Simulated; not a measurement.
# La3InN (Pm-3m): convergence with wavefunction cutoff

Aim: find how far wavefunction cutoff must go before the results for La3InN settle, at PBEsol. This setting moves, with any that are tied to it; all else stays.

All numbers are computed with an electronic-structure code; they aren't measurements. Logs are shortened: lines on timing, memory, paths and dates and some standing lists are left out, and cuts for length are marked.

## (1) The structure

It takes space group Pm-3m (No. 221, cubic). The conventional cell has a = 5.128 Å, b = 5.128 Å, c = 5.128 Å, α = 90.00°, β = 90.00°, γ = 90.00°. Around La (site symmetry 4/mmm) lie 2 N at 2.56 Å. In (site symmetry m-3m) has 12 La at 3.63 Å as nearest neighbours. Around N (site symmetry m-3m) lie 6 La at 2.56 Å.

## (2) With wavefunction cutoff 200 eV

input.yaml reads:

```yaml
crystal:
  lattice:
    - [5.1275, 0.0, 0.0]
    - [0.0, 5.1275, 0.0]
    - [0.0, 0.0, 5.1275]
  atoms:
    - { symbol: La, position: [0.5, 0.0, 0.5] }
    - { symbol: La, position: [0.0, 0.5, 0.5] }
    - { symbol: La, position: [0.5, 0.5, 0.0] }
    - { symbol: In, position: [0.0, 0.0, 0.0] }
    - { symbol: "N", position: [0.5, 0.5, 0.5] }
hamiltonian:
  xc: pbesol
  pseudopotentials: { kind: paw }
kpoints:
  mp_grid: { grid: [5, 5, 5] }
scf:
  occupations: { method: gaussian, width: 0.05 }
output:
  forces: true
  stress: true
  eigenvalues: true
basis:
  ecutwfc: "200 eV"
```

Potentials or basis: built-in PAW.

On the command line:

```
$ dft run input.yaml --threads 2 --pin off --max-ram 5632MiB --backend cpu --events-out ev --progress --plain --runs-dir out
```

Run time: 0.7 s. Hardware: 2 threads of Arm Neoverse V2, shared host; peak memory 0.32 GiB.

Results:

```
Free energy            : -24377.5774 eV
Pressure               : -1.6 GPa
Band gap on the k mesh : none (metal or under the smearing width)
```

## (3) With wavefunction cutoff 250 eV

Edit input.yaml of step 2 so:

```diff
@@ -23,2 +23,2 @@
 basis:
-  ecutwfc: "200 eV"
+  ecutwfc: "250 eV"
```

Potentials or basis: built-in PAW.

On the command line:

```
$ dft run input.yaml --threads 2 --pin off --max-ram 5632MiB --backend cpu --events-out ev --progress --plain --runs-dir out
```

Run time: 0.87 s. Hardware: 2 threads of Arm Neoverse V2, shared host; peak memory 0.34 GiB.

Results:

- Free energy: -24389.5754 eV
- Pressure: -1.8 GPa
- Band gap on the k mesh: none (metal or under the smearing width)

## (4) With wavefunction cutoff 300 eV

Edit input.yaml of step 3 so:

```diff
@@ -23,2 +23,2 @@
 basis:
-  ecutwfc: "250 eV"
+  ecutwfc: "300 eV"
```

On the command line:

```
$ dft run input.yaml --threads 2 --pin off --max-ram 5632MiB --backend cpu --events-out ev --progress --plain --runs-dir out
```

Wall time 1 s (2 threads of Arm Neoverse V2, shared host); peak memory 0.36 GiB.

Results:

* Free energy: -24391.8176 eV
* Pressure: -2.2 GPa
* Band gap on the k mesh: none (metal or under the smearing width)

## (5) With wavefunction cutoff 350 eV

Edit input.yaml of step 4 so:

```diff
@@ -23,2 +23,2 @@
 basis:
-  ecutwfc: "300 eV"
+  ecutwfc: "350 eV"
```

On the command line:

```
$ dft run input.yaml --threads 2 --pin off --max-ram 5632MiB --backend cpu --events-out ev --progress --plain --runs-dir out
```

Run time: 1.2 s. Hardware: 2 threads of Arm Neoverse V2, shared host; peak memory 0.38 GiB.

Results:

```
Free energy            : -24392.1951 eV
Pressure               : -2.3 GPa
Band gap on the k mesh : none (metal or under the smearing width)
```

## (6) With wavefunction cutoff 400 eV

Edit input.yaml of step 5 so:

```diff
@@ -23,2 +23,2 @@
 basis:
-  ecutwfc: "350 eV"
+  ecutwfc: "400 eV"
```

Potentials or basis: built-in PAW.

On the command line:

```
$ dft run input.yaml --threads 2 --pin off --max-ram 5632MiB --backend cpu --events-out ev --progress --plain --runs-dir out
```

It took 1.5 s on 2 threads of Arm Neoverse V2, shared host; peak memory 0.41 GiB.

Results (log left out):

```yaml
Free_energy: -24392.2567 eV
Pressure: -2.3 GPa
Band_gap_on_the_k_mesh: none (metal or under the smearing width)
```

## (7) With wavefunction cutoff 450 eV

Edit input.yaml of step 6 so:

```diff
@@ -23,2 +23,2 @@
 basis:
-  ecutwfc: "400 eV"
+  ecutwfc: "450 eV"
```

On the command line:

```
$ dft run input.yaml --threads 2 --pin off --max-ram 5632MiB --backend cpu --events-out ev --progress --plain --runs-dir out
```

Run time: 1.7 s. Hardware: 2 threads of Arm Neoverse V2, shared host; peak memory 0.42 GiB.

It converged, with:

- Free energy: -24392.2672 eV
- Pressure: -2.3 GPa
- Band gap on the k mesh: none (metal or under the smearing width)

## (8) With wavefunction cutoff 500 eV

Edit input.yaml of step 7 so:

```diff
@@ -23,2 +23,2 @@
 basis:
-  ecutwfc: "450 eV"
+  ecutwfc: "500 eV"
```

On the command line:

```
$ dft run input.yaml --threads 2 --pin off --max-ram 5632MiB --backend cpu --events-out ev --progress --plain --runs-dir out
```

Run time: 2.1 s. Hardware: 2 threads of Arm Neoverse V2, shared host; peak memory 0.45 GiB.

Results (log left out):

* Free energy: -24392.2689 eV
* Pressure: -2.3 GPa
* Band gap on the k mesh: none (metal or under the smearing width)

## (9) With wavefunction cutoff 600 eV

Edit input.yaml of step 8 so:

```diff
@@ -23,2 +23,2 @@
 basis:
-  ecutwfc: "500 eV"
+  ecutwfc: "600 eV"
```

Potentials or basis: built-in PAW.

On the command line:

```
$ dft run input.yaml --threads 2 --pin off --max-ram 5632MiB --backend cpu --events-out ev --progress --plain --runs-dir out
```

Wall time 2.7 s (2 threads of Arm Neoverse V2, shared host); peak memory 0.51 GiB.

The run converged. Its results:

- Free energy: -24392.2696 eV
- Pressure: -2.3 GPa
- Band gap on the k mesh: none (metal or under the smearing width)

## (10) With wavefunction cutoff 800 eV

Edit input.yaml of step 9 so:

```diff
@@ -23,2 +23,2 @@
 basis:
-  ecutwfc: "600 eV"
+  ecutwfc: "800 eV"
```

Potentials or basis: built-in PAW.

On the command line:

```
$ dft run input.yaml --threads 2 --pin off --max-ram 5632MiB --backend cpu --events-out ev --progress --plain --runs-dir out
```

The log of the run:

```text
Warning: RAYON_NUM_THREADS=2 ignored (pool sized by the plan → 2); use --threads N
Engine: dft, aarch64-unknown-linux-gnu
Pseudopotentials: kind: paw
Pseudopotential: La, paw, valence charge 11, recommended cutoff 420 eV (normal), La.paw
Pseudopotential: In, paw, valence charge 13, recommended cutoff 420 eV (normal), In.paw
Pseudopotential: N, paw, valence charge 5, recommended cutoff 420 eV (normal), N.paw
Functional definition: PBEsol
  exchange = pbesol_x
  correlation = pbesol_c
Crystal: 5 atoms, lattice volume = 134.808 Å³
Basis set: ecut = 800 eV, 6931 PW (Γ), exchange–correlation on 96×96×96 points (8 copies of the dense FFT grid, shifted against one another)
Bands: 31, of which v1, the nominal top of the filled ones, is band 26 counted from 1 (25 counted from 0)
Symmetry: 48 space group operations
Space group: Pm-3m (ITA 221), of the structure as read, at distance tolerance 5.1e-5 Å
k-points: 10 of 125
Non-local potential: La, projectors of the file, l = 0: 3, l = 1: 2, l = 2: 2, l = 3: 3
Non-local potential: In, projectors of the file, l = 0: 2, l = 1: 2, l = 2: 2, l = 3: 2
Non-local potential: N, projectors of the file, l = 0: 2, l = 1: 2, l = 2: 1
PAW form: soft (Blöchl's): semilocal exchange-correlation on the pseudo side does not see the compensation charge
PAW frozen core: La, regenerated for the run's functional, and the local potential with it (the file was generated under x = pbe(κ = 0.804, μ = 0.2195149727645171), c = pbe(β = 0.06672455060314922))
PAW frozen core: In, regenerated for the run's functional, and the local potential with it (the file was generated under x = pbe(κ = 0.804, μ = 0.2195149727645171), c = pbe(β = 0.06672455060314922))
PAW frozen core: N, regenerated for the run's functional, and the local potential with it (the file was generated under x = pbe(κ = 0.804, μ = 0.2195149727645171), c = pbe(β = 0.06672455060314922))
PAW one-centre angular grid: La, 590 points (default); XC on 64 Gauss nodes
PAW one-centre angular grid: In, 590 points (default); XC on 64 Gauss nodes
PAW one-centre angular grid: N, 110 points (default); XC on 64 Gauss nodes
Initial density: superposition of atomic densities (neutral atoms: chi_scale 0, normalization atom), corrected by the library's trained network
Initial wavefunctions: pseudopotential atomic-orbital guess
Functional: x = pbesol(κ = 0.804, μ = 0.12345679012345678), c = pbesol(β = 0.046)
SCF iter   1: F=—  HF=-24392.290630 eV  |F-HF|=—  |Δ(HF+E_count)|=         —  Δρ=6.62e-3  dr2=1.00e-1  ethr=1.77e-3  ⟨swp⟩=5.9  Hψ=1505  notcnv=0
preconditioner: auto → Resta (q_TF=auto, 2.320 Å⁻¹)  ε∞=4.2  [insulator: Δε(μ)=0.056 eV  Ē_g=11.939 eV  σ=0.050 eV  W_gap=0.57  n_scr=26 (ndim 8)  ℏωp=21.5 eV  f_vac=0.000  D(μ)=5.40/eV (n_scr^D=32)  ε∞_Penn≈4.2]
SCF iter   2: F=—  HF=-24392.273461 eV  |F-HF|=—  |Δ(HF+E_count)|=   1.72e-2  Δρ=3.62e-3  dr2=1.90e-2  ethr=1.97e-4  ⟨swp⟩=3.0  Hψ=555  notcnv=0  defer=7
preconditioner: auto → Kerker (q_TF=auto, 2.320 Å⁻¹)  [metal: Δε(μ)=0.041 eV  Ē_g=11.953 eV  σ=0.050 eV  W_gap=0.44  n_scr=26 (ndim 8)  ℏωp=21.5 eV  f_vac=0.000  D(μ)=7.22/eV (n_scr^D=80)]
SCF iter   3: F=—  HF=-24392.270491 eV  |F-HF|=—  |Δ(HF+E_count)|=   2.97e-3  Δρ=1.29e-3  dr2=3.62e-3  ethr=3.72e-5  ⟨swp⟩=2.1  Hψ=421  notcnv=0  defer=7
SCF iter   4: F=—  HF=-24392.269985 eV  |F-HF|=—  |Δ(HF+E_count)|=   5.06e-4  Δρ=3.04e-4  dr2=1.47e-4  ethr=7.11e-6  ⟨swp⟩=2.0  Hψ=390  notcnv=0  defer=7
SCF iter   5: F=—  HF=-24392.269983 eV  |F-HF|=—  |Δ(HF+E_count)|=   2.09e-6  Δρ=1.16e-4  dr2=2.57e-5  ethr=2.88e-7  ⟨swp⟩=2.0  Hψ=424  notcnv=0  defer=7
SCF iter   6: F=—  HF=-24392.270084 eV  |F-HF|=—  |Δ(HF+E_count)|=   1.01e-4  Δρ=1.76e-5  dr2=6.84e-7  ethr=5.04e-8  ⟨swp⟩=2.0  Hψ=397  notcnv=0  defer=7
SCF iter   7: F=-24392.270084 eV  HF=-24392.270084 eV  |F-HF|=4.05e-8  |Δ(HF+E_count)|=   7.22e-8  Δρ=5.36e-6  dr2=6.74e-8  ethr=1.96e-10  ⟨swp⟩=11.5  Hψ=1499  notcnv=0
SCF 1 converged in 7 iterations: F = -24392.270084 eV  dr2 = 6.74e-8
SCF converged after 7 iterations
Free energy (F): -24392.270084 eV
Harris-Foulkes:  -24392.270084 eV  (|F-HF|=4.05e-8)
Internal energy: -24392.260427 eV  (E = F + TS)
E sigma→0 (E₀):  -24392.265256 eV
Entropy (-TS):   -0.009657 eV (-1.931 meV/atom)
Fermi energy:    11.292291 eV
--- Per-component energies (eV) ---
  E_band       = -103.401626
  E_kinetic    = 949.344852
  E_local      = -2298.414102  (includes V_loc(G=0)·N_el)
  E_nonlocal   = 704.121963
  E_hartree    = 837.767518
  E_xc         = -688.760195
  E_vxc        = -618.532622  (∫ρ·V_xc dr)
  E_paw        = -20191.521312  (= ΣΔE_a)
  E_vpaw       = -515.450259  (= ΣTr[D̂ρ^β])
  E_aug_tail   = 0.000003  (compensation charges beyond the density's cutoff)
  E_ewald      = -3705.571684
  E_core_change = 0.772530  (= ΣΔE_core)
  E_smearing   = -0.009657  (= −TS)
  E_closure    = -0.000000  (closes the sum)
  Σ components = -24392.270084   (vs F -24392.270084, Δ=0.00e0)
--- Forces (eV/Å), atoms counted from 1 ---
  atom   1  La    -0.00000000    -0.00000000    -0.00000000
  atom   2  La     0.00000000     0.00000000     0.00000000
  atom   3  La     0.00000000     0.00000000    -0.00000000
  atom   4  In    -0.00000000    -0.00000000    -0.00000000
  atom   5  N      0.00000000     0.00000000     0.00000000
  max |Σ_I F_I| component: 1.29e-29 eV/Å
--- Stress (GPa, compression-positive) ---
       -2.299549      -0.000000       0.000000
       -0.000000      -2.299549       0.000000
        0.000000       0.000000      -2.299549
  P = ⅓ Tr σ = -2.2995 GPa (-22.995 kbar)
--- Band table (eV; the first three rows and the last of 10) ---
  k-point 0: bands = ["-21.3310", "-21.0237", "-21.0237", "-5.6377", "-5.6377", "-5.6377", "-4.7673", "-4.7673", "-4.7673", "-4.3700", "-4.3700", "-4.3700", "-2.2309", "-2.2309", "-2.2309", "-2.2192", "-2.2192", "-2.1820", "5.6246", "9.8598", "9.8598", "9.8598", "10.5264", "10.5264", "10.5697", "10.5697", "10.5697", "12.2226", "12.2226", "12.2226", "12.9787"]
  k-point 1: bands = ["-21.3056", "-21.0494", "-21.0233", "-5.6280", "-5.5777", "-5.5777", "-4.7994", "-4.7994", "-4.7869", "-4.6490", "-4.4198", "-4.4198", "-2.2307", "-2.2202", "-2.2202", "-2.2157", "-2.2105", "-1.7409", "5.8997", "9.1069", "9.7217", "9.7217", "10.1095", "10.6573", "10.7687", "10.7687", "10.8912", "12.0736", "12.1754", "12.1754", "12.8426"]
  k-point 2: bands = ["-21.2467", "-21.1089", "-21.0226", "-5.5816", "-5.4532", "-5.4532", "-5.0239", "-4.8860", "-4.8860", "-4.8182", "-4.4926", "-4.4926", "-2.2304", "-2.2101", "-2.2031", "-2.2031", "-2.1969", "-1.0942", "6.4958", "8.0396", "9.1376", "9.6226", "9.6226", "10.7252", "10.7252", "10.8298", "11.7486", "12.5273", "12.5719", "12.6719", "12.6719"]
  k-point 9: bands = ["-21.1427", "-21.1129", "-21.1129", "-6.8537", "-5.4241", "-5.4057", "-5.4057", "-4.4747", "-4.4747", "-4.3986", "-4.3521", "-4.3521", "-2.2255", "-2.2244", "-2.2244", "-2.2037", "-2.2037", "0.1497", "6.2911", "7.4278", "7.4583", "7.4583", "10.6171", "11.2524", "11.2524", "12.4157", "12.4157", "12.5902", "12.6224", "12.6224", "12.9587"]
```

It took 3.2 s on 2 threads of Arm Neoverse V2, shared host; peak memory 0.59 GiB.

Results:

| Quantity | Value |
| --- | --- |
| Free energy | -24392.2701 eV |
| Pressure | -2.3 GPa |
| Band gap on the k mesh | none (metal or under the smearing width) |

## (11) The series at a glance

```
wavefunction cutoff  energy less the tightest run, at zero smearing (meV/atom)  pressure (GPa)  SCF cycles  CPU time (s)  peak memory (GiB)
             200 eV                                                    2938.32           -1.55           7           1.3               0.32
             250 eV                                                     538.97           -1.85           7           1.6               0.34
             300 eV                                                      90.50           -2.22           7           1.9               0.36
             350 eV                                                      15.01           -2.31           7           2.2               0.38
             400 eV                                                       2.68           -2.30           7           2.9               0.41
             450 eV                                                       0.57           -2.30           7           3.3               0.42
             500 eV                                                       0.23           -2.30           7             4               0.45
             600 eV                                                       0.10           -2.30           7           5.2               0.51
             800 eV                                                       0.00           -2.30           7           6.2               0.59
```

Against the tightest run, the energy stays within 1 meV/atom from 450 eV on; the pressure stays within 0.1 GPa from 300 eV on. The tightest run that finished is the yardstick and may itself not be fully converged.

Caveats: the PAW data sets come from PBE, with cores solved anew for the run's functional, which leaves a small shift of forces and pressure.
